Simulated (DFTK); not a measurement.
CsI under changes of volume

One of the cells (47.619 Å³/atom); the others are scaled copies at fixed shape and fractional positions:

```
CELL_PARAMETERS angstrom
4.56670 0.00000 0.00000
0.00000 4.56670 0.00000
0.00000 0.00000 4.56670
ATOMIC_POSITIONS crystal
Cs 0.00000 0.00000 0.00000
I 0.50000 0.50000 0.50000
```

* Program: DFTK 0.8.2
* Functional: PBE
* Potentials or basis: dojo.nc.sr.pbe.v0_4_1.standard.upf (PBE)
* Cutoff: 952 eV
* k mesh: 6 × 6 × 6
* Occupations: fermi-dirac, width 0.05 eV
* Spin: no spin polarisation

```csv
volume (Å³/atom),energy over the lowest point (meV/atom),pressure (GPa),gap on the mesh (eV)
44.762,28.10,1.7,4.10
45.714,19.04,1.3,4.03
46.666,12.00,1.0,3.95
47.619,?,?,?
48.571,3.12,0.5,3.82
49.523,0.92,0.3,3.76
50.476,0.00,0.1,3.70
```

**Question.** What does the run at 47.619 Å³/atom give?

**Answer.** Energy over the lowest point 6.76 meV/atom; pressure 0.7 GPa; gap on the mesh 3.88 eV.

Worked out: A Birch-Murnaghan fit of order 3 (a polynomial in V^(-2/3)) to the other rows has its minimum at 50.75 Å³/atom, just outside them, with B0 = V·E''(V) = 9.9 GPa and B' = 5.0. It gives 6.75 meV/atom at 47.619 Å³/atom, against the run's 6.76, and -dE/dV = 0.7 GPa, against 0.7. A straight line through the other rows of the gap, of slope -3.34 eV per unit of ln V, gives 3.89 eV, against the run's 3.88.

Energies are extrapolated to zero smearing.

Caveats: the minimum lies near or beyond the end of the volumes run; spin-orbit coupling is left out, which moves the levels of the heavy elements.

A mesh can miss the band edges.

Cost: 7 timed runs behind this (PBE single point; inputs of 2 atoms) needed 97 s to 2.4 min of wall time each (median 1.9 min), on one thread of Intel Xeon Platinum 8259CL (Skylake/Cascade Lake). Launch command: `julia --threads=1 run.jl`. The hosts were shared with other jobs.
